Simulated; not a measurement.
How far is PAW off for CuAsSe₂?

```yaml
crystal:
  lattice:
    - [2.19562, 1.26764, 5.85715]
    - [-2.19562, 1.26764, 5.85715]
    - [0.00000, -2.53528, 5.85715]
  atoms:
    - { symbol: Cu, position: [0.49238, 0.49238, 0.49238] }
    - { symbol: As, position: [0.99506, 0.99506, 0.99506] }
    - { symbol: Se, position: [0.13188, 0.13188, 0.13188] }
    - { symbol: Se, position: [0.63168, 0.63168, 0.63168] }
```

Atom numbers follow the list: Cu1, As2, Se3, Se4.

Structure from Materials Project entry mp-29643 (possibly hypothetical), not relaxed further.

All numbers are computed: DFT, PBEsol, PAW with the program's default frozen-core files, scalar-relativistic; DFT, PBEsol, all-electron PAW with datasets made for the crystal, scalar-relativistic; DFT, PBEsol, all-electron LAPW, scalar-relativistic.

For PAW: a Γ-centred 7×7×7 k mesh, Fermi–Dirac smearing of 0.03 eV, cutoff 420 eV, no spin polarisation; the PAW files were made with PBE, and the program remakes their frozen cores for this functional. The crystal-made all-electron datasets (AE datasets) take a cutoff of 220 eV at this cell. LAPW targets a basis error of 1 meV/atom. The runs share mesh, smearing and spin set-up. Plane-wave (PAW) pressures include the program's estimate of the Pulay term.

Stress and pressure are positive in compression.

Levels count from the top of the valence band.

| quantity | PAW | AE datasets | LAPW |
| --- | --- | --- | --- |
| pressure (GPa) | -2.93 | -2.93 | -2.92 |
| stress xx (GPa) | -2.91 | -2.89 | -2.89 |
| stress zz (GPa) | -2.99 | -2.99 | -2.99 |
| force on Cu1, z (eV/Å) | 0.112 | 0.112 | 0.113 |
| force on As2, z (eV/Å) | 0.083 | 0.084 | 0.084 |
| force on Se3, z (eV/Å) | -0.072 | -0.073 | -0.074 |
| force on Se4, z (eV/Å) | -0.123 | -0.123 | -0.123 |
| band gap (eV) | 0.320 | 0.320 | 0.320 |
| highest filled level at Γ (eV) | -0.342 | -0.345 | -0.345 |
| lowest empty level at Γ (eV) | 0.487 | 0.485 | 0.485 |
| highest filled level at L (eV) | -1.175 | -1.176 | -1.176 |
| lowest empty level at L (eV) | 2.037 | 2.038 | 2.038 |
| highest filled level at H2 (eV) | -0.155 | -0.155 | -0.155 |
| lowest empty level at H2 (eV) | 0.619 | 0.618 | 0.618 |

PAW's pressure differs from the LAPW value by about 0.01 GPa or less. Datasets made for the crystal and LAPW share parts of one code, so their agreement isn't an independent check.

Cost: 3 timed runs behind this (inputs of 4 atoms) took 60 s to 2.3 min of wall time each, on one thread (processor not recorded). The program was a development build.
